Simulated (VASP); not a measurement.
**Cr: equation of state with PBE**

Cr:

```
Cr
1.0
     2.71400    0.00000    0.00000
    -1.35700    2.35039    0.00000
     0.00000    0.00000    4.41000
Cr
2
Direct
  0.66667 0.33333 0.75000
  0.33333 0.66667 0.25000
```

This isn't the form of Cr at room conditions, which is bcc.

```json
{"Program": "VASP 6.6.1", "Task": "equation of state", "Functional": "PBE", "Potentials or basis": "VASP PAW PBE potentials, release 64 (Cr_pv)", "Cutoff": "520 eV", "k mesh": "11 × 11 × 6", "Occupations": "fermi-dirac, width 0.05 eV", "Spin": "collinear spin, ferromagnetic start", "Starting moments": "[3.0, 3.0] μB"}
```

```
Equilibrium volume                        : 12.14 Å³/atom (rough: see the caveat)
Bulk modulus at fixed shape and positions : 301 GPa (rough)
```

Energy against volume, from the lowest point:
```
volume (Å³/atom)  energy (meV/atom)
          13.222               0.00
          13.503              35.57
          13.784              75.06
          14.066             118.10
          14.347             163.98
          14.628             211.55
          14.910             260.15
```

All runs of the series together: 7.2 min on 1 thread of Intel(R) Xeon(R) Platinum 8488C (Sapphire Rapids), on a shared host.

Caveat: the fit is doubtful: noisy points or a state that changes with volume; the minimum lies near or beyond the end of the volumes run; the cell was scaled at fixed shape and fractional positions, which overstates the stiffness of a crystal with free parameters, most of all of layers and chains.
